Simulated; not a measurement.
Crystal: MgNi3C.

```
Ni Mg C
1.0
     3.80890    0.00000    0.00000
     0.00000    3.80890    0.00000
     0.00000    0.00000    3.80890
Ni Mg C
3 1 1
Direct
  0.50000 0.50000 0.00000
  0.50000 0.00000 0.50000
  0.00000 0.50000 0.50000
  0.00000 0.00000 0.00000
  0.50000 0.50000 0.50000
```

- Program: an electronic-structure code
- Task: relaxation of cell and atoms
- Functional: PBEsol
- Potentials or basis: built-in PAW
- Cutoff: 420 eV (not typed: the program's choice for these potentials)
- k mesh: 7 × 7 × 7
- Occupations: fermi-dirac, width 0.05 eV
- Spin: collinear spin, ferromagnetic start
- Starting moments: [1.0, 1.0, 1.0, 0.0, 0.0] μB
- Hubbard terms: Ni d U = 5 eV

At the start: volume 11.05 Å³/atom.

Q: Where does the relaxation end?

A: It ends after 6 steps and the volume is 10.70 Å³/atom (-3.2 %); space group Pm-3m (No. 221, to 0.05 Å); moment 0.00 μB per cell.

Step by step:
```
step  energy change (eV)  largest force (eV/Å)  volume (Å³)
   1              0.0000                0.0000        55.26
   2             -0.0254                0.0000        54.36
   3             -0.0344                0.0000        53.43
   4             -0.0344                0.0000        53.49
   5             -0.0329                0.0000        53.49
   6             -0.0329                0.0000        53.49
```

Final structure:
```
CELL_PARAMETERS angstrom
3.76772 0.00000 0.00000
0.00000 3.76772 0.00000
0.00000 0.00000 3.76772
ATOMIC_POSITIONS crystal
Ni 0.50000 0.50000 0.00000
Ni 0.50000 0.00000 0.50000
Ni 0.00000 0.50000 0.50000
Mg 0.00000 0.00000 0.00000
C 0.50000 0.50000 0.50000
```

Caveat: the magnetic or orbital state may not be the lowest; the plane-wave basis is chosen anew once the cell has moved, so the energies of steps on either side of that aren't comparable; the PAW data sets come from PBE, with cores solved anew for the run's functional, which leaves a small shift of forces and pressure; the U is typed as a test and isn't derived for this compound; the starting moments weren't kept.

Run time: the PBEsol+U cell relaxation behind this (5 atoms in its input) took 27 s of wall time on 2 threads of AMD EPYC 7R43 (Zen 3), with a peak memory of 0.52 GiB. The command was `dft run input.yaml --threads 2 --pin off --max-ram 5632MiB --backend cpu --events-out ev --progress --plain --runs-dir out`. The host was shared, and the program was a development build.
